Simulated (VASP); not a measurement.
# BN: a run that fails (Born charge from the Berry-phase polarisation)

BN, P6_3/mmc (no. 194), 4 atoms in the cell. PBE with D3(BJ), Born charge from Berry-phase polarisation; PAW potentials N, B (PBE set).

INCAR.step1:
```
  PREC = Accurate
  ENCUT = 520
  EDIFF = 1E-8
  ISMEAR = 0
  SIGMA = 0.02
  LREAL = False
  LASPH = True
  ALGO = Normal
  NELM = 120
  LWAVE = False
  LCHARG = False
  GGA = PE
  IVDW = 12
  LEPSILON = True
  KPAR = 4
```

INCAR.step2:
```
  PREC = Accurate
  ENCUT = 520
  EDIFF = 1E-7
  ISMEAR = -1
  SIGMA = 1.0
  LREAL = False
  LASPH = True
  ALGO = Normal
  NELM = 120
  LWAVE = False
  LCHARG = False
  GGA = PE
  IVDW = 12
  LCALCPOL = True
  DIPOL = 0.127 0.213 0.319
  KPAR = 1
```

KPOINTS.step1:
```
k-points
0
Gamma
  16 16 6
```

KPOINTS.step2:
```
Automatic mesh
0
Gamma
  10 10 4
  0 0 0
```

POSCAR.step1:
```
BN
1.0
    2.5065615469      0.0000000000      0.0000000000
   -1.2532807734      2.1707459758      0.0000000000
    0.0000000000      0.0000000000      6.5663858866
N B
2 2
Direct
    0.6666666667      0.3333333333      0.2500000000
    0.3333333333      0.6666666667      0.7500000000
    0.6666666667      0.3333333333      0.7500000000
    0.3333333333      0.6666666667      0.2500000000
```

POSCAR.step2:
```
BN
 1.0000000000000000
     2.5065615468730988   -0.0000000000000000   -0.0000000000000000
    -1.2532807734365496    2.1707459757913830   -0.0000000000000000
    -0.0000000000000000    0.0000000000000000    6.5663858865986642
 N   B
   2   2
Direct
  0.6666666667000030  0.3333333332999970  0.2500000000000000
  0.3333333332999970  0.6666666667000030  0.7469541844866570
  0.6666666667000030  0.3333333332999970  0.7500000000000000
  0.3333333332999970  0.6666666667000030  0.2500000000000000
```

POSCAR.step3:
```
BN
 1.0000000000000000
     2.5065615468730988   -0.0000000000000000   -0.0000000000000000
    -1.2532807734365496    2.1707459757913830   -0.0000000000000000
    -0.0000000000000000    0.0000000000000000    6.5663858865986642
 N   B
   2   2
Direct
  0.6666666667000030  0.3333333332999970  0.2500000000000000
  0.3333333332999970  0.6666666667000030  0.7530458155133432
  0.6666666667000030  0.3333333332999970  0.7500000000000000
  0.3333333332999970  0.6666666667000030  0.2500000000000000
```

Commands (each step's output is kept before the next begins):
```
cat potpaw_PBE.64/N/POTCAR potpaw_PBE.64/B/POTCAR > POTCAR
cp INCAR.step1 INCAR
cp KPOINTS.step1 KPOINTS
cp POSCAR.step1 POSCAR
mpirun -np 4 vasp_std > vasp.out
rm WAVECAR CHG
cp INCAR.step2 INCAR
cp KPOINTS.step2 KPOINTS
cp POSCAR.step2 POSCAR
mpirun -np 4 vasp_std > vasp.out
rm WAVECAR CHG
cp POSCAR.step3 POSCAR
mpirun -np 4 vasp_std > vasp.out
```

OSZICAR:
```
N       E                     dE             d eps       ncg     rms          rms(c)
DAV:   1     0.623629725319E+02    0.62363E+02   -0.83797E+03  1208   0.123E+03
DAV:   2    -0.344089616676E+02   -0.96772E+02   -0.88694E+02  1760   0.264E+02
DAV:   3    -0.387349520151E+02   -0.43260E+01   -0.42676E+01  1520   0.582E+01
DAV:   4    -0.387786440623E+02   -0.43692E-01   -0.43649E-01  1468   0.635E+00
DAV:   5    -0.387792947383E+02   -0.65068E-03   -0.64959E-03  1504   0.759E-01    0.111E+01
DAV:   6    -0.357307049719E+02    0.30486E+01   -0.76700E+00  1388   0.228E+01    0.504E+00
DAV:   7    -0.354521894184E+02    0.27852E+00   -0.43866E-01  1496   0.593E+00    0.310E+00
[... 3 lines left out ...]
DAV:  11    -0.353727044912E+02   -0.81843E-04   -0.16257E-04  1488   0.112E-01    0.267E-02
DAV:  12    -0.353727048366E+02   -0.34536E-06   -0.42029E-05  1420   0.564E-02    0.385E-03
DAV:  13    -0.353727051413E+02   -0.30475E-06   -0.16717E-06  1504   0.110E-02    0.960E-04
DAV:  14    -0.353727052517E+02   -0.11037E-06   -0.38968E-07  1324   0.334E-03    0.332E-04
DAV:  15    -0.353727052686E+02   -0.16950E-07   -0.15139E-07   904   0.837E-04
   1 F= -.35943878E+02 E0= -.35465599E+02  d E =-.956558E+00
```

## What went wrong?

The calculation of the macroscopic polarization by means of the Berry-phase expressions (LCALCPOL=.TRUE.) requires your system to be insulating. This does not seem to be the case. VASP will skip this part of your job. Cause: wide smearing, so the filled bands are not separate. Berry phases are defined for full bands that a gap parts from the empty ones.

Changes that mend it:
```
(steps 2 and 3)
- ISMEAR = -1
- SIGMA = 1.0
+ ISMEAR = 0
+ SIGMA = 0.02
```

Cost: 3 timed runs behind this (inputs of 4 atoms; 1 unconverged or failed) lasted 7.1 min to 2.4 h of wall time each, on 4 MPI ranks of AMD EPYC 7571. For example: PBE+D3(BJ) relaxation, 2.4 h. The hosts were shared with other jobs, which can slow a run.
